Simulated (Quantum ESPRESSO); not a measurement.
# ZrB (Fm-3m) in Quantum ESPRESSO: a series of runs, part 2 of 2

Quantum ESPRESSO 7.5. Earlier steps stand in the parts before.

## (3) Relaxation of cell and atoms, PBEsol, target pressure 10 GPa, at which the enthalpy is minimised

Input file pw.in:

```
&CONTROL
  calculation = 'vc-relax'
  prefix = 'pwscf'
  outdir = './tmp'
  pseudo_dir = './pseudo'
  tprnfor = .true.
  tstress = .true.
  disk_io = 'low'
  nstep = 40
  forc_conv_thr = 0.0004
  etot_conv_thr = 1d-05
/
&SYSTEM
  ibrav = 0
  nat = 2
  ntyp = 2
  ecutwfc = 52
  ecutrho = 414
  nbnd = 13
  occupations = 'smearing'
  smearing = 'fd'
  degauss = 0.00367493
/
&ELECTRONS
  conv_thr = 4d-10
  electron_maxstep = 120
  mixing_beta = 0.5
/
&IONS
  ion_dynamics = 'bfgs'
/
&CELL
  cell_dynamics = 'bfgs'
  press = 100
  press_conv_thr = 0.3
/
ATOMIC_SPECIES
Zr    91.2240 zr_pbesol_v1.uspp.F.UPF
B     10.8100 b_pbesol_v1.4.uspp.F.UPF
CELL_PARAMETERS bohr
   0.0000000000    4.3936132398    4.3936132398
   4.3936132398    0.0000000000    4.3936132398
   4.3936132398    4.3936132398    0.0000000000
ATOMIC_POSITIONS bohr
Zr     0.0000000000    0.0000000000    0.0000000000
B      4.3936132398    4.3936132398    4.3936132398
K_POINTS automatic
10 10 10 0 0 0
```

Potentials or basis: GBRV 1.5 PBEsol.

On the command line:

```bash
$ OMP_NUM_THREADS=1 mpirun -n 2 pw.x -nk 2 -in pw.in > pw.out
```

pw.out:

```text
This program is part of the open-source Quantum ESPRESSO suite
     for quantum simulation of materials; please cite
[... 6 lines left out ...]
     using ibrav=0 with symmetry is DISCOURAGED, use correct ibrav instead

     K-points division:     npool     =       2
     Subspace diagonalization in iterative solution of the eigenvalue problem:
     a serial algorithm will be used

     G-vector sticks info
     --------------------
     sticks:   dense  smooth     PW     G-vecs:    dense   smooth      PW
     Sum        1099     559    169                24045     8609    1471

     Using Slab Decomposition

     bravais-lattice index     =            0
     lattice parameter (alat)  =       6.2135  a.u.
     unit-cell volume          =     169.6272 (a.u.)^3
     number of atoms/cell      =            2
     number of atomic types    =            2
     number of electrons       =        15.00
     number of Kohn-Sham states=           13
     kinetic-energy cutoff     =      52.0000  Ry
     charge density cutoff     =     414.0000  Ry
     scf convergence threshold =      4.0E-10
     mixing beta               =       0.5000
     number of iterations used =            8  plain     mixing
     energy convergence thresh.=      1.0E-05
     force convergence thresh. =      4.0E-04
     press convergence thresh. =      3.0E-01
     Exchange-correlation= SLA  PW   PSX  PSC
                           (   1   4  10   8   0   0   0)
     nstep                     =           40

     celldm(1)=   6.213507  celldm(2)=   0.000000  celldm(3)=   0.000000
     celldm(4)=   0.000000  celldm(5)=   0.000000  celldm(6)=   0.000000

[... 1610 lines left out ...]
     PseudoPot. # 2 for B  read from file:
     b_pbesol_v1.4.uspp.F.UPF
     Pseudo is Ultrasoft + core correction, Zval =  3.0
     Generated by new atomic code, or converted to UPF format
     Using radial grid of  781 points,  4 beta functions with:
                l(1) =   0
                l(2) =   0
                l(3) =   1
                l(4) =   1
     Q(r) pseudized with  8 coefficients,  rinner =    1.100   1.100   1.100

     atomic species   valence    mass     pseudopotential
     Zr               12.00    91.22400     Zr( 1.00)
     B                 3.00    10.81000     B ( 1.00)

     48 Sym. Ops., with inversion, found

   Cartesian axes

     site n.     atom                  positions (alat units)
         1        Zr     tau(   1) = (  -0.0000000  -0.0000000   0.0000000  )
         2        B      tau(   2) = (   0.7261562   0.7261562   0.7261562  )

     number of k points=    47  Fermi-Dirac smearing, width (Ry)=  0.0037
                       cart. coord. in units 2pi/alat
        k(    1) = (   0.0000000   0.0000000   0.0000000), wk =   0.0020000
        k(    2) = (   0.0688557   0.0688557  -0.0688557), wk =   0.0160000
        k(    3) = (   0.1377114   0.1377114  -0.1377114), wk =   0.0160000
        k(    4) = (   0.2065671   0.2065671  -0.2065671), wk =   0.0160000
        k(    5) = (   0.2754228   0.2754228  -0.2754228), wk =   0.0160000
        k(    6) = (  -0.3442785  -0.3442785   0.3442785), wk =   0.0080000
[... 39 lines left out ...]
        k(   46) = (  -0.0688557  -0.3442785   0.6197013), wk =   0.0480000
        k(   47) = (  -0.6885570   0.2754228  -0.0000000), wk =   0.0240000

     Dense  grid:    26229 G-vectors     FFT dimensions: (  45,  45,  45)

     Smooth grid:     9377 G-vectors     FFT dimensions: (  30,  30,  30)

     Check: negative core charge=   -0.000001

     Initial potential from superposition of free atoms

     starting charge      14.9977, renormalised to      15.0000

     negative rho (up, down):  6.055E-02 0.000E+00
     Starting wfcs are   17 randomized atomic wfcs

     Self-consistent Calculation

     iteration #  1     ecut=    52.00 Ry     beta= 0.50
     Davidson diagonalization with overlap
     ethr =  1.00E-06,  avg # of iterations = 10.9
[... 356 lines left out ...]
     negative rho (up, down):  6.298E-02 0.000E+00
          total   stress  (Ry/bohr**3)                   (kbar)     P=       99.92
   0.00067926  -0.00000000   0.00000000           99.92       -0.00        0.00
  -0.00000000   0.00067926  -0.00000000           -0.00       99.92       -0.00
  -0.00000000  -0.00000000   0.00067926           -0.00       -0.00       99.92

=------------------------------------------------------------------------------=
   JOB DONE.
=------------------------------------------------------------------------------=
```

What came out:

- Free energy: -1436.0038 eV
- Relaxed volume: 13.61 Å³/atom
- Relaxed cell: a = 3.377 Å, b = 3.377 Å, c = 3.377 Å, α = 60.00°, β = 60.00°, γ = 60.00°
- Space group after relaxing (to 0.05 Å): Fm-3m (No. 225)
- Energy change on relaxing (the enthalpy is what falls): -123.5 meV/atom
- Ionic steps: 4
- Pressure after relaxing: 10.0 GPa
- Band gap on the k mesh: none (metal or under the smearing width)

Step by step:
```
step  energy change (eV)  largest force (eV/Å)  pressure (GPa)  volume (Å³)
   1              0.0000                0.0000           29.05        25.14
   2             -0.2697                0.0000            6.83        27.66
   3             -0.2497                0.0000            9.67        27.27
   4             -0.2469                0.0000           10.01        27.22
```

Final structure:
```
Zr B
1.0
     0.00000    2.38764    2.38764
     2.38764    0.00000    2.38764
     2.38764    2.38764    0.00000
Zr B
1 1
Direct
  0.00000 0.00000 0.00000
  0.50000 0.50000 0.50000
```

Levels at points of the mesh, in eV from the Fermi level:
```
             k point  band 4  band 5  band 6  band 7  band 8  band 9  band 10  band 11  band 12  band 13
  (0.00, 0.00, 0.00)  -24.83   -8.18    1.82    1.82    1.82    3.42     3.42     3.66     3.66     3.66
 (0.00, 0.00, -0.50)  -24.91   -4.01   -3.86   -1.26   -1.26    5.29     5.29     6.71     7.86    12.37
(0.00, -0.50, -0.50)  -25.09   -6.25   -0.96   -0.56    2.31    2.31     5.02     6.32     6.32     9.57
```

Zero-point motion and thermal expansion aren't in these numbers.
